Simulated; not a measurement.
# TlIO3 (R3m): a series of runs

One crystal, TlIO3, is run at these levels: LDA, PBEsol, r2SCAN; tasks: projected density of states.

All numbers are computed with an electronic-structure code; they aren't measurements. Logs are shortened: lines on timing, memory, paths and dates and some standing lists are left out, and cuts for length are marked.

**1. The structure**

It takes space group R3m (No. 160, trigonal). The conventional cell has a = 6.302 Å, b = 6.302 Å, c = 7.966 Å, α = 90.00°, β = 90.00°, γ = 120.00°. Tl (site symmetry 3m) has 9 O at 2.94 to 3.20 Å as nearest neighbours. I (site symmetry 3m) is surrounded by 3 O at 1.82 Å. O (site symmetry m) has 1 I at 1.82 Å as nearest neighbours.

The cell comes from a database or a generator and needn't be the stable form of this composition.

**2. Projected density of states, LDA**

input.yaml reads:

```yaml
crystal:
  lattice:
    - [3.1507925805, 1.8191109445, 2.6554335853]
    - [-3.1507925805, 1.8191109445, 2.6554335853]
    - [0.0, -3.638221889, 2.6554335853]
  atoms:
    - { symbol: Tl, position: [0.00875085, 0.00875085, 0.00875085] }
    - { symbol: I, position: [0.50186733, 0.50186733, 0.50186733] }
    - { symbol: O, position: [0.46189709, 0.46189709, 0.90328765] }
    - { symbol: O, position: [0.46189709, 0.90328765, 0.46189709] }
    - { symbol: O, position: [0.90328765, 0.46189709, 0.46189709] }
hamiltonian:
  xc: lda
  pseudopotentials: { kind: paw }
kpoints:
  mp_grid: { grid: [6, 6, 6] }
scf:
  occupations: { method: fermi_dirac, width: 0.05 }
  n_extra_bands: 12
output:
  forces: true
  stress: true
  eigenvalues: true
  dos: { projected: true, de: 0.05, nscf_kmesh: { grid: [9, 9, 9] } }
```

Potentials or basis: built-in PAW.

Command:

```
$ dft run input.yaml --threads 2 --pin off --max-ram 5632MiB --backend cpu --events-out ev --progress --plain --runs-dir out
```

Standard output:

```text
Warning: RAYON_NUM_THREADS=2 ignored (pool sized by the plan → 2); use --threads N
scf.n_extra_bands = 12 over 24 filled bands (N_el = 48.0): the run solves 36 bands
Engine: dft, aarch64-unknown-linux-gnu
Pseudopotentials: kind: paw
Pseudopotential: Tl, paw, valence charge 13, recommended cutoff 420 eV (normal), Tl.paw
Pseudopotential: I, paw, valence charge 17, recommended cutoff 420 eV (normal), I.paw
Pseudopotential: O, paw, valence charge 6, recommended cutoff 420 eV (normal), O.paw
Functional definition: SPW92
  exchange = slater_x
  correlation = pw_c
Crystal: 5 atoms, lattice volume = 91.320 Å³
Basis set: ecut = 420 eV, 1779 PW (Γ)
Bands: 36, of which v1, the nominal top of the filled ones, is band 24 counted from 1 (23 counted from 0)
Symmetry: 6 space group operations
Space group: R3m (ITA 160), of the structure as read, at distance tolerance 4.5e-5 Å
k-points: 32 of 216 (time reversal used)
Non-local potential: Tl, projectors of the file, l = 0: 2, l = 1: 2, l = 2: 2, l = 3: 1
Non-local potential: I, projectors of the file, l = 0: 2, l = 1: 2, l = 2: 2, l = 3: 2
Non-local potential: O, projectors of the file, l = 0: 2, l = 1: 2, l = 2: 1
PAW form: soft (Blöchl's): semilocal exchange-correlation on the pseudo side does not see the compensation charge
PAW frozen core: Tl, regenerated for the run's functional, and the local potential with it (the file was generated under x = pbe(κ = 0.804, μ = 0.2195149727645171), c = pbe(β = 0.06672455060314922))
PAW frozen core: I, regenerated for the run's functional, and the local potential with it (the file was generated under x = pbe(κ = 0.804, μ = 0.2195149727645171), c = pbe(β = 0.06672455060314922))
PAW frozen core: O, regenerated for the run's functional, and the local potential with it (the file was generated under x = pbe(κ = 0.804, μ = 0.2195149727645171), c = pbe(β = 0.06672455060314922))
PAW one-centre angular grid: Tl, 590 points (default); XC on 64 Gauss nodes
PAW one-centre angular grid: I, 590 points (default); XC on 64 Gauss nodes
PAW one-centre angular grid: O, 110 points (default); XC on 64 Gauss nodes
Initial density: superposition of atomic densities (neutral atoms: chi_scale 0, normalization atom), corrected by the library's trained network
Initial wavefunctions: pseudopotential atomic-orbital guess
Functional: x = slater, c = lda
SCF iter   1: F=—  HF=-20163.137925 eV  |F-HF|=—  |Δ(HF+E_count)|=         —  Δρ=1.64e-2  dr2=2.38e-1  ethr=1.77e-3  ⟨swp⟩=7.8  Hψ=6977  notcnv=0  defer=32
preconditioner: auto → Resta (q_TF=auto, 2.451 Å⁻¹)  ε∞=3.3  [insulator: Δε(μ)=2.631 eV  Ē_g=15.889 eV  σ=0.050 eV  W_gap=1.00  n_scr=26 (ndim 8)  ℏωp=24.0 eV  f_vac=0.036  D(μ)=0.00/eV (n_scr^D=0)  ε∞_Penn≈3.3]
SCF iter   2: F=—  HF=-20163.082058 eV  |F-HF|=—  |Δ(HF+E_count)|=   5.59e-2  Δρ=5.82e-3  dr2=1.60e-2  ethr=4.95e-4  ⟨swp⟩=3.0  Hψ=1993  notcnv=0  defer=192
SCF iter   3: F=—  HF=-20163.077879 eV  |F-HF|=—  |Δ(HF+E_count)|=   4.18e-3  Δρ=1.99e-3  dr2=2.52e-3  ethr=3.32e-5  ⟨swp⟩=2.1  Hψ=1513  notcnv=0  defer=192
SCF iter   4: F=—  HF=-20163.077086 eV  |F-HF|=—  |Δ(HF+E_count)|=   7.93e-4  Δρ=3.19e-4  dr2=1.32e-4  ethr=5.26e-6  ⟨swp⟩=2.0  Hψ=1573  notcnv=0  defer=192
SCF iter   5: F=—  HF=-20163.077060 eV  |F-HF|=—  |Δ(HF+E_count)|=   2.64e-5  Δρ=6.78e-5  dr2=5.17e-6  ethr=2.75e-7  ⟨swp⟩=2.6  Hψ=1330  notcnv=0  defer=192
SCF iter   6: F=—  HF=-20163.077065 eV  |F-HF|=—  |Δ(HF+E_count)|=   5.71e-6  Δρ=1.58e-5  dr2=1.64e-7  ethr=1.08e-8  ⟨swp⟩=2.2  Hψ=1571  notcnv=0  defer=192
SCF iter   7: F=-20163.077065 eV  HF=-20163.077065 eV  |F-HF|=5.53e-9  |Δ(HF+E_count)|=   8.10e-9  Δρ=3.38e-6  dr2=9.44e-9  ethr=2.08e-10  ⟨swp⟩=11.2  Hψ=6236  notcnv=0
SCF 1 converged in 7 iterations: F = -20163.077065 eV  dr2 = 9.44e-9
NSCF: frozen V_eff on 85 k-points
SCF converged after 7 iterations
Free energy (F): -20163.077065 eV
Harris-Foulkes:  -20163.077065 eV  (|F-HF|=5.53e-9)
Internal energy: -20163.077065 eV  (E = F + TS)
E sigma→0 (E₀):  -20163.077065 eV
Fermi energy:    7.149228 eV
--- Per-component energies (eV) ---
  E_band       = -458.144583
  E_kinetic    = 1042.901696
  E_local      = -4156.435288  (includes V_loc(G=0)·N_el)
  E_nonlocal   = 385.846193
  E_hartree    = 1808.564871
  E_xc         = -572.730427
  E_vxc        = -549.891333  (∫ρ·V_xc dr)
  E_paw        = -14965.032178  (= ΣΔE_a)
  E_vpaw       = -797.703225  (= ΣTr[D̂ρ^β])
  E_aug_tail   = 0.007724  (compensation charges beyond the density's cutoff)
  E_ewald      = -3707.130075
  E_core_change = 0.930419  (= ΣΔE_core)
  E_smearing   = -0.000000  (= −TS)
  E_closure    = 0.000000  (closes the sum)
  Σ components = -20163.077065   (vs F -20163.077065, Δ=0.00e0)
--- Forces (eV/Å), atoms counted from 1 ---
  atom   1  Tl     0.00000000     0.00000000     0.10175771
  atom   2  I     -0.00000000    -0.00000000    -0.43547508
  atom   3  O      0.00000000    -0.30949400     0.11123213
  atom   4  O     -0.26802967     0.15474700     0.11123213
  atom   5  O      0.26802967     0.15474700     0.11123213
  max |Σ_I F_I| component: 2.10e-5 eV/Å
--- Stress (GPa, compression-positive) ---
       -2.334497      -0.000000      -0.000000
       -0.000000      -2.334497       0.000000
       -0.000000      -0.000000      -2.541271
  P = ⅓ Tr σ = -2.4034 GPa (-24.034 kbar)
--- Band table (eV; the first three rows and the last of 32) ---
  k-point 0: bands = ["-40.9180", "-40.9180", "-40.8015", "-40.8015", "-40.7499", "-14.2156", "-10.9784", "-10.9784", "-3.4338", "-3.1406", "-3.1406", "-3.0986", "-3.0986", "-3.0949", "-0.3817", "-0.2838", "-0.2838", "2.8173", "4.1354", "4.1354", "4.3583", "4.3583", "4.4056", "4.7160", "12.1474", "12.4472", "12.4472", "12.8394", "12.8394", "12.9041", "15.5352", "15.5352", "16.4559", "16.4559", "17.1118", "17.6902"]
  k-point 1: bands = ["-40.9181", "-40.9180", "-40.8016", "-40.8015", "-40.7499", "-14.1736", "-11.0474", "-10.9767", "-3.7069", "-3.1449", "-3.1190", "-3.1020", "-3.1006", "-3.0960", "-0.4851", "-0.2531", "0.3803", "2.6119", "4.0041", "4.1568", "4.3983", "4.4128", "4.6832", "4.7278", "11.4832", "12.0370", "12.3404", "12.3743", "12.7518", "12.9281", "15.5551", "15.9762", "16.3143", "17.2058", "17.5434", "18.7340"]
  k-point 2: bands = ["-40.9181", "-40.9178", "-40.8016", "-40.8014", "-40.7499", "-14.0838", "-11.1921", "-10.9732", "-4.0923", "-3.1479", "-3.1347", "-3.1102", "-3.0962", "-3.0765", "-0.3846", "-0.1882", "1.1231", "2.5411", "3.7955", "4.0970", "4.4865", "4.5173", "4.7328", "5.3041", "10.2507", "10.8186", "12.1249", "12.2033", "12.6240", "12.7825", "15.9422", "16.0562", "17.3096", "18.3704", "18.6139", "19.4124"]
  k-point 31: bands = ["-40.9176", "-40.9176", "-40.8014", "-40.8014", "-40.7500", "-13.6992", "-11.3090", "-11.3090", "-5.8962", "-3.0932", "-3.0932", "-3.0677", "-3.0569", "-3.0569", "1.4409", "1.7769", "1.7769", "2.9652", "2.9652", "3.2920", "4.8631", "4.8631", "5.2274", "5.7777", "8.4891", "8.4891", "9.4097", "11.8687", "11.8687", "12.1626", "18.3895", "18.8574", "18.8574", "19.7390", "20.2826", "21.1809"]
```

It took 18 s on 2 threads of Arm Neoverse V1, shared host; peak memory 0.42 GiB.

What came out:

| Quantity | Value |
| --- | --- |
| Free energy | -20163.0771 eV |
| Pressure | -2.4 GPa |
| Largest force | 0.435 eV/Å |
| Band gap on the k mesh | 2.71 eV, direct |

Forces on the atoms (eV/Å):
```
Tl   0.000  0.000  0.102
I    0.000  0.000 -0.435
O    0.000 -0.309  0.111
O   -0.268  0.155  0.111
O    0.268  0.155  0.111
```

Stress tensor (GPa, compression positive):
```
-2.33  0.00  0.00
 0.00 -2.33  0.00
 0.00  0.00 -2.54
```

States per cell in windows of 1 eV (zero at the valence-band top; states under -8 eV left out):
| from (eV) | total | O 2p | Tl 6p | I 5p | Tl 6s | O 2s | I 5s |
| --- | --- | --- | --- | --- | --- | --- | --- |
| -8.0 | 0.00 | 0.00 | 0.00 | 0.00 | 0.00 | 0.00 | 0.00 |
| -7.0 | 0.31 | 0.16 | 0.01 | 0.11 | 0.01 | 0.01 | 0.00 |
| -6.0 | 2.60 | 1.42 | 0.05 | 0.82 | 0.04 | 0.21 | 0.02 |
| -5.0 | 2.86 | 1.44 | 0.05 | 0.51 | 0.58 | 0.21 | 0.02 |
| -4.0 | 1.83 | 0.93 | 0.05 | 0.28 | 0.43 | 0.09 | 0.02 |
| -3.0 | 1.69 | 1.26 | 0.14 | 0.06 | 0.16 | 0.02 | 0.01 |
| -2.0 | 5.47 | 4.78 | 0.21 | 0.11 | 0.18 | 0.02 | 0.04 |
| -1.0 | 5.22 | 4.27 | 0.07 | 0.12 | 0.53 | 0.02 | 0.11 |
| 0.0 | 0.03 | 0.02 | 0.00 | 0.01 | 0.00 | 0.00 | 0.00 |
| 1.0 | 0.00 | 0.00 | 0.00 | 0.00 | 0.00 | 0.00 | 0.00 |
| 2.0 | 0.02 | 0.01 | 0.00 | 0.01 | 0.00 | 0.00 | 0.00 |
| 3.0 | 1.06 | 0.31 | 0.11 | 0.49 | 0.00 | 0.09 | 0.01 |
| 4.0 | 2.64 | 0.60 | 0.93 | 0.73 | 0.02 | 0.20 | 0.06 |
| 5.0 | 2.78 | 0.54 | 1.39 | 0.63 | 0.02 | 0.06 | 0.03 |
| 6.0 | 5.28 | 1.15 | 2.65 | 1.06 | 0.01 | 0.04 | 0.12 |
| 7.0 | 0.21 | 0.08 | 0.04 | 0.07 | 0.00 | 0.00 | 0.01 |

Caveat: the pressure holds a Pulay correction of +0.6 GPa for the finite cutoff; spin-orbit coupling is left out, which as a rule narrows the gap of such compounds by several tenths of an eV; the PAW data sets come from PBE, with cores solved anew for the run's functional, which leaves a small shift of forces and pressure; the density of states is complete only up to the lowest level of the last band computed. A k mesh can miss the band edges.

**3. Projected density of states, PBEsol**

Edit input.yaml of step 2 so:

```diff
@@ -12,3 +12,3 @@
 hamiltonian:
-  xc: lda
+  xc: pbesol
   pseudopotentials: { kind: paw }
```

Potentials or basis: built-in PAW.

Command:

```
$ dft run input.yaml --threads 2 --pin off --max-ram 5632MiB --backend cpu --events-out ev --progress --plain --runs-dir out
```

It took 18 s on 2 threads of Arm Neoverse V1, shared host; peak memory 0.43 GiB.

Results (log left out):

```
Free energy            : -20405.5958 eV
Pressure               : 0.7 GPa
Largest force          : 0.652 eV/Å
Band gap on the k mesh : 2.72 eV, direct
```

Forces in eV/Å, atoms in the order of the input:
```
Tl   0.000  0.000  0.035
I    0.000  0.000 -0.652
O    0.000 -0.481  0.206
O   -0.416  0.240  0.206
O    0.416  0.240  0.206
```

Stress tensor (GPa, compression positive):
```
0.88 0.00 0.00
0.00 0.88 0.00
0.00 0.00 0.20
```

Levels at points of the mesh, in eV from the valence-band top:
```
              k point  band 20  band 21  band 22  band 23  band 24  band 25  band 26  band 27  band 28  band 29
   (0.00, 0.00, 0.00)    -1.65    -1.43    -1.43    -1.38    -1.08     6.45     6.73     6.73     7.13     7.13
  (0.00, 0.00, -0.50)    -1.66    -1.27    -1.09    -1.06    -0.18     3.94     4.36     6.30     6.48     6.86
 (0.00, -0.50, -0.50)    -1.64    -1.46    -0.81    -0.69    -0.23     3.43     3.99     5.48     5.60     6.08
(-0.50, -0.50, -0.50)    -2.43    -0.93    -0.93    -0.57     0.00     2.72     2.72     3.70     6.16     6.16
```

States per cell in windows of 1 eV (zero at the valence-band top; states under -8 eV left out):
| from (eV) | total | O 2p | Tl 6p | I 5p | Tl 6s | O 2s | I 5s |
| --- | --- | --- | --- | --- | --- | --- | --- |
| -8.0 | 0.00 | 0.00 | 0.00 | 0.00 | 0.00 | 0.00 | 0.00 |
| -7.0 | 0.47 | 0.24 | 0.02 | 0.17 | 0.01 | 0.02 | 0.00 |
| -6.0 | 2.56 | 1.41 | 0.04 | 0.80 | 0.04 | 0.21 | 0.02 |
| -5.0 | 2.89 | 1.49 | 0.06 | 0.52 | 0.56 | 0.21 | 0.02 |
| -4.0 | 1.72 | 0.86 | 0.04 | 0.25 | 0.45 | 0.07 | 0.02 |
| -3.0 | 1.81 | 1.39 | 0.14 | 0.05 | 0.16 | 0.01 | 0.01 |
| -2.0 | 5.70 | 4.99 | 0.20 | 0.11 | 0.19 | 0.02 | 0.04 |
| -1.0 | 4.84 | 3.91 | 0.06 | 0.12 | 0.53 | 0.02 | 0.10 |
| 0.0 | 0.01 | 0.00 | 0.00 | 0.00 | 0.00 | 0.00 | 0.00 |
| 1.0 | 0.00 | 0.00 | 0.00 | 0.00 | 0.00 | 0.00 | 0.00 |
| 2.0 | 0.03 | 0.01 | 0.00 | 0.02 | 0.00 | 0.00 | 0.00 |
| 3.0 | 1.09 | 0.32 | 0.11 | 0.50 | 0.00 | 0.09 | 0.01 |
| 4.0 | 2.60 | 0.59 | 0.91 | 0.72 | 0.02 | 0.19 | 0.06 |
| 5.0 | 2.69 | 0.52 | 1.33 | 0.62 | 0.02 | 0.06 | 0.03 |
| 6.0 | 5.32 | 1.13 | 2.72 | 1.05 | 0.01 | 0.04 | 0.12 |
| 7.0 | 0.27 | 0.09 | 0.06 | 0.08 | 0.00 | 0.00 | 0.02 |

Caveat: the pressure holds a Pulay correction of +0.4 GPa for the finite cutoff; spin-orbit coupling is left out, which as a rule narrows the gap of such compounds by several tenths of an eV; the PAW data sets come from PBE, with cores solved anew for the run's functional, which leaves a small shift of forces and pressure; the density of states is complete only up to the lowest level of the last band computed. A k mesh can miss the band edges.

**4. Projected density of states, r2SCAN**

Edit input.yaml of step 3 so:

```diff
@@ -12,3 +12,3 @@
 hamiltonian:
-  xc: pbesol
+  xc: r2scan
   pseudopotentials: { kind: paw }
@@ -24 +24,5 @@
   dos: { projected: true, de: 0.05, nscf_kmesh: { grid: [9, 9, 9] } }
+  write_density: true
+  write_potential: true
+  elf: true
+  volumetric_format: npy
```

Command:

```
$ dft run input.yaml --threads 2 --pin off --max-ram 5632MiB --backend cpu --events-out ev --progress --plain --runs-dir out
```

It took 40 s on 2 threads of Arm Neoverse V1, shared host; peak memory 0.63 GiB.

Results (log left out):

```yaml
Free_energy: -20687.3492 eV
Pressure: 0.5 GPa
Largest_force: 0.041 eV/Å
Band_gap_on_the_k_mesh: 3.10 eV, direct
```

Forces in eV/Å, atoms in the order of the input:
```
Tl   0.000  0.000  0.002
I    0.000  0.000 -0.005
O    0.000 -0.041  0.001
O   -0.036  0.021  0.001
O    0.036  0.021  0.001
```

Stress tensor (GPa, compression positive):
```
0.53 0.00 0.00
0.00 0.53 0.00
0.00 0.00 0.44
```

Levels at points of the mesh, in eV from the valence-band top:
```csv
k point,band 22,band 23,band 24,band 25,band 26,band 27
"(0.00, 0.00, 0.00)",-1.59,-1.48,-1.23,6.99,7.24,7.24
"(0.00, 0.00, -0.50)",-1.21,-1.18,-0.22,4.43,4.79,6.81
"(0.00, -0.50, -0.50)",-0.86,-0.85,-0.26,3.79,4.43,5.96
"(-0.50, -0.50, -0.50)",-1.06,-0.73,0.00,3.10,3.10,4.27
```

States per cell in windows of 1 eV (zero at the valence-band top; states under -8 eV left out):
```tsv
from (eV)	total	O 2p	Tl 6p	I 5p	Tl 6s	O 2s	I 5s
-8.0	0.00	0.00	0.00	0.00	0.00	0.00	0.00
-7.0	1.31	0.72	0.03	0.44	0.01	0.08	0.00
-6.0	2.13	1.20	0.03	0.63	0.05	0.17	0.02
-5.0	2.56	1.38	0.05	0.46	0.46	0.17	0.02
-4.0	1.81	0.92	0.05	0.22	0.52	0.06	0.02
-3.0	2.42	1.99	0.16	0.05	0.15	0.01	0.01
-2.0	6.59	5.85	0.16	0.12	0.25	0.02	0.05
-1.0	3.18	2.35	0.04	0.11	0.50	0.02	0.09
0.0	0.00	0.00	0.00	0.00	0.00	0.00	0.00
1.0	0.00	0.00	0.00	0.00	0.00	0.00	0.00
2.0	0.00	0.00	0.00	0.00	0.00	0.00	0.00
3.0	0.54	0.15	0.04	0.28	0.00	0.05	0.00
4.0	2.38	0.56	0.69	0.78	0.01	0.18	0.05
5.0	1.81	0.37	0.74	0.49	0.02	0.09	0.03
6.0	4.76	0.78	2.84	0.83	0.01	0.04	0.04
7.0	2.51	0.68	0.88	0.66	0.00	0.03	0.12
```

Caveat: spin-orbit coupling is left out, which as a rule narrows the gap of such compounds by several tenths of an eV; the PAW data sets come from PBE, with cores solved anew for the run's functional, which leaves a small shift of forces and pressure; the density of states is complete only up to the lowest level of the last band computed. A k mesh can miss the band edges.

**5. Summary**

```tsv
level	cutoff (eV)	gap on the mesh (eV)	pressure (GPa)	largest force (eV/Å)
LDA	420	2.71	-2.4	0.44
PBEsol	420	2.72	0.7	0.65
r2SCAN	500	3.10	0.5	0.04
```

Alike in all rows: task projected density of states; potentials or basis built-in PAW; no spin polarisation; cell as given; k mesh 6 × 6 × 6; smearing fermi-dirac 0.05 eV.

On the cell as given the gap runs from 2.71 eV (LDA) to 3.10 eV (r2SCAN). The pressure there spans -2.4 GPa (LDA) to 0.7 GPa (PBEsol); a positive pressure means that this level wants a larger cell, a negative one a smaller.

Caveats: spin-orbit coupling is left out, which as a rule narrows the gap of such compounds by several tenths of an eV; the PAW data sets come from PBE, with cores solved anew for the run's functional, which leaves a small shift of forces and pressure; the density of states is complete only up to the lowest level of the last band computed.

Absolute energies hang on the potentials; compare differences alone.
